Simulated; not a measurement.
## Calculation log, K2Se (Fm-3m) (elastic constants by finite strains)

Level of theory: PBEsol, all-electron LAPW, scalar-relativistic.

The cell comes from a PAW relaxation under the same functional.

Command:

```sh
dft run input.yaml --threads 2 --pin off --max-ram 5120MiB --backend cpu --events-out ev --progress --plain --runs-dir out
```

Input:

```yaml
crystal:
  lattice:
    - [0.0, 3.80484614171, 3.80484614171]
    - [3.80484614171, 0.0, 3.80484614171]
    - [3.80484614171, 3.80484614171, 0.0]
  atoms:
    - { symbol: K, position: [0.25, 0.25, 0.25] }
    - { symbol: K, position: [0.75, 0.75, 0.75] }
    - { symbol: Se, position: [0.0, 0.0, 0.0] }
kpoints:
  mp_grid: { grid: [6, 6, 6] }
scf:
  occupations: { method: fixed }
hamiltonian:
  xc: pbesol
  pseudopotentials: { kind: all_electron, lapw: { basis_error: 0.0005 } }
elastic:
  mode: relaxed_ion
  stencil: two_point
  amplitude: 0.008
```

Output (shortened where marked):

```
Warning: RAYON_NUM_THREADS=2 ignored (pool sized by the plan → 2); use --threads N
LAPW: plane waves up to 6.308 Å⁻¹, error target 5.0e-4 eV per atom; small_component_spin mean_spin; K in spheres of 1.596 Å, 9 of its electrons in bands, Dirac shells []; Se in spheres of 1.600 Å, 24 of its electrons in bands, ...
Engine: dft, aarch64-unknown-linux-gnu
Pseudopotentials: kind: all_electron
Pseudopotential: K, LAPW, valence charge 9, lapw/all_electron/scalar/gaussian/K, Koelling and Harmon's equation, gaussian nucleus
Pseudopotential: Se, LAPW, valence charge 24, lapw/all_electron/scalar/gaussian/Se, Koelling and Harmon's equation, gaussian nucleus
Functional definition: PBEsol
  exchange = pbesol_x
  correlation = pbesol_c
davidson cushion auto → on  (no smearing: the cushion is to keep the highest requested band from converging to the state above it; pin scf.eigensolver.cushion to override)
Crystal: 3 atoms, lattice volume = 110.164 Å³
Basis set: ecut = 151.58729876438838 eV, 459 PW (Γ), exchange–correlation at level 2
Bands: 26, of which v1, the nominal top of the filled ones, is band 21 counted from 1 (20 counted from 0)
Symmetry: 48 space group operations
Space group: Fm-3m (ITA 225), of the structure as read, at distance tolerance 4.8e-5 Å
k-points: 16 of 216
Non-local potential: K, projectors of the file, none
Non-local potential: Se, projectors of the file, none
Initial density: superposition of atomic densities (chi_scale 0.1, normalization cell, long waves kept (reshape's long-wave potential 0.00 eV rms))
Initial wavefunctions: plane waves of lowest kinetic energy (no species holds an atomic orbital)
Functional: x = pbesol(κ = 0.804, μ = 0.12345679012345678), c = pbesol(β = 0.046)
iter 1 solved again at ethr=5.55e-3 eV; its pass at ethr=1.00e-1 eV (dr2=2.33e0 eV) is discarded
SCF iter   1: F=—  HF=-98810.793027 eV  |F-HF|=—  |Δ(HF+E_count)|=         —  Δρ=2.40e-2  dr2=2.33e0  ethr=5.55e-3  ⟨swp⟩=2.0  Hψ=2741  notcnv=0
[... 144 lines left out ...]
  atom   1  K     -0.00000000    -0.00000000    -0.00000000
  atom   2  K     -0.00000000     0.00000000    -0.00000000
  atom   3  Se     0.00000000     0.00000000    -0.00000000
  max |Σ_I F_I| component: 4.63e-18 eV/Å
--- Stress (GPa, compression-positive) ---
        0.009340      -0.000000       0.000000
       -0.000000       0.009340       0.000000
        0.000000       0.000000       0.009340
  P = ⅓ Tr σ = 0.0093 GPa (0.093 kbar)
--- Elastic constants: 2 strain directions × 2 members + reference (group order 48) ---
  dense FFT box of the reference and of every strained cell: 24×24×24
  strains applied: 11, 23; error gains: componentwise 1.00 (the most a stress slope's error grows in a printed constant), spectral 1.73 (1 for all six strains in a standard setting)
  C = ∂σ_k/∂η_j (tension-positive GPa; Voigt order 11 22 33 23 13 12):
        30.850     10.741     10.741     -0.000      0.000      0.000
        10.741     30.850     10.741      0.000     -0.000      0.000
        10.741     10.741     30.850      0.000      0.000     -0.000
         0.000     -0.000     -0.000      8.038     -0.000     -0.000
        -0.000     -0.000      0.000      0.000      8.038      0.000
        -0.000      0.000      0.000     -0.000     -0.000      8.038
  reference stress σ⁰ (GPa):     -0.009     -0.009     -0.009     -0.000     -0.000      0.000
  no Pulay correction (none for the plane-wave cutoff is built on LAPW): the batch's stresses and constants are at fixed plane waves
  C* (energy form; C + prestress term) asymmetry max|C*_kj − C*_jk| = 3.553e-15 GPa — a small one proves nothing (zero by symmetry where the batch's group is 432, −43m or m−3m); a large one is finite-difference/SCF noise where ...
  moduli (Voigt/Reuss/Hill, GPa): K = 17.44/17.44/17.44   G = 8.85/8.74/8.79   E = 22.58   ν = 0.284
  mechanically stable: yes (min eigenvalue of sym C = 8.04 GPa)
  where every solve meets its electron count the energy-path curvature estimates C_jj along a normal strain and C_jj − ¼(σ⁰_aa + σ⁰_bb) along a shear (ab), closely only under elastic.basis: deformed
  strain η (Voigt 11):  stress-route row diagonal C_11 = 30.85 GPa, energy-path curvature d²(F+E_count)/dδ²/Ω₀ = 30.85 GPa
         δ    σ_11 (GPa)             F (eV)   n_scf  n_hpsi   n_pw
    -8.000e-3      -0.2582      -98809.8228772       9   32252    483   relax 0 steps, max|allowed force component| 2.78e-17 eV/Å
     8.000e-3       0.2354      -98809.8229875       9   32127    483   relax 0 steps, max|allowed force component| 2.78e-17 eV/Å
  strain η (Voigt 23):  stress-route row diagonal C_44 = 8.04 GPa, energy-path curvature d²(F+E_count)/dδ²/Ω₀ = 8.04 GPa
         δ    σ_23 (GPa)             F (eV)   n_scf  n_hpsi   n_pw
    -8.000e-3      -0.0643      -98809.8234342       6   28409    483   relax 3 steps, max|allowed force component| 8.78e-9 eV/Å
     8.000e-3       0.0643      -98809.8234342       5   24314    483   relax 2 steps, max|allowed force component| 8.44e-8 eV/Å
```

The run converged.

**Strained cells**

Elastic constants of a crystal by Kohn-Sham DFT: slopes of the stress over finite engineering strains of the given cell, Voigt indices, Cartesian axes as in the input; stress of each strained cell less that at rest, tension positive.

| strain component | strain | stress xx (GPa) | stress yy (GPa) | stress zz (GPa) | stress yz (GPa) | stress xz (GPa) | stress xy (GPa) | relaxation steps |
| --- | --- | --- | --- | --- | --- | --- | --- | --- |
| xx | -0.008 | -0.2489 | -0.0886 | -0.0886 | 0 | 0 | 0 | 0 |
| xx | 0.008 | 0.2447 | 0.0832 | 0.0832 | 0 | 0 | 0 | 0 |
| yz | -0.008 | -0.0006 | -0.0003 | -0.0003 | -0.0643 | 0 | 0 | 3 |
| yz | 0.008 | -0.0006 | -0.0003 | -0.0003 | 0.0643 | 0 | 0 | 2 |

**Elastic constants**

```json
{
  "Pressure at rest": "0.009 GPa",
  "Least elastic eigenvalue": "8.04 GPa",
  "Elastically stable": "yes"
}
```

```
index  elastic (GPa)
   11          30.85
   12          10.74
   44           8.04
```

Elastic moduli:

Hill averages of a grain aggregate, Debye temperature from the mean sound speed over directions.

| Item | Value |
| --- | --- |
| Bulk modulus | 17.44 GPa |
| Shear modulus | 8.792 GPa |
| Young modulus | 22.58 GPa |
| Poisson ratio | 0.2842 |
| Bulk over shear modulus | 1.984 |
| Elastic anisotropy index | 0.0604 |
| Least young modulus | 20.9 GPa |
| Largest young modulus | 25.3 GPa |
| Longitudinal sound speed | 3509 m/s |
| Transverse sound speed | 1926 m/s |
| Elastic debye temperature | 192.2 K |
| Linear compressibility (x, y, z) | 19.11, 19.11, 19.11 1/TPa |
| Zener ratio | 0.7994 |
| Cauchy pressure | 2.7 GPa |

Time and hardware: 48 s on 2 threads of Arm Neoverse V2, with other jobs on the host, peak memory 0.36 GiB.
